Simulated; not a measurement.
Relax this structure to zero stress and force, keeping its symmetry:

```cif
data_structure
_symmetry_space_group_name_H-M 'I4/mcm'
_symmetry_Int_Tables_number 140
_cell_length_a 6.0843
_cell_length_b 6.0843
_cell_length_c 4.9655
_cell_angle_alpha 90.000
_cell_angle_beta 90.000
_cell_angle_gamma 90.000
_cell_volume 183.82
loop_
_atom_site_label
_atom_site_type_symbol
_atom_site_symmetry_multiplicity
_atom_site_Wyckoff_symbol
_atom_site_fract_x
_atom_site_fract_y
_atom_site_fract_z
_atom_site_occupancy
Ta1 Ta 8 h 0.16135 0.66135 0.00000 1
Co1 Co 4 a 0.00000 0.00000 0.25000 1
```

Computed with DFT PBE, scalar-relativistic, plane waves, PAW.

Settings: cutoff 420 eV, Γ-centred mesh 10×10×10 on the computed 6-atom cell, Gaussian smearing of 0.10 eV; no spin polarisation.

Task: What does it relax to?

Result: The volume goes up by 0.26 Å³/atom to 15.58 Å³/atom, and the energy falls by 3.3 meV/atom. Final structure:
```cif
data_structure
_symmetry_space_group_name_H-M 'I4/mcm'
_symmetry_Int_Tables_number 140
_cell_length_a 6.1272
_cell_length_b 6.1272
_cell_length_c 4.9788
_cell_angle_alpha 90.000
_cell_angle_beta 90.000
_cell_angle_gamma 90.000
_cell_volume 186.92
loop_
_atom_site_label
_atom_site_type_symbol
_atom_site_symmetry_multiplicity
_atom_site_Wyckoff_symbol
_atom_site_fract_x
_atom_site_fract_y
_atom_site_fract_z
_atom_site_occupancy
Ta1 Ta 8 h 0.16108 0.66108 0.00000 1
Co1 Co 4 a 0.00000 0.00000 0.25000 1
```

Course of the relaxation (steps run on the plane waves of an earlier cell, and the basis is chosen afresh near the end, so energy and pressure can step there; trial steps that raised the energy were taken back; energies are free energies):

```
step E − E_final (meV/atom) largest force component (eV/Å) P (GPa) V (Å³/atom)
   1                     3.3                           0.056     3.93        15.32
   2                     4.0                           0.057    -3.83        15.86
   3                     0.2                           0.020    -0.02        15.58
   4                     0.2                           0.007    -0.02        15.58
   5                     0.2                           0.000     0.00        15.58
   6                     0.0                           0.000     0.02        15.58
```

Spin–orbit coupling is left out, which can shift energies with elements as heavy as these. Spin polarisation was left out, and a magnetic state may lie lower.

Cost: 1 run of about 1.8 core-minutes, on Intel Xeon Platinum 8488C (Sapphire Rapids) (shared hosts).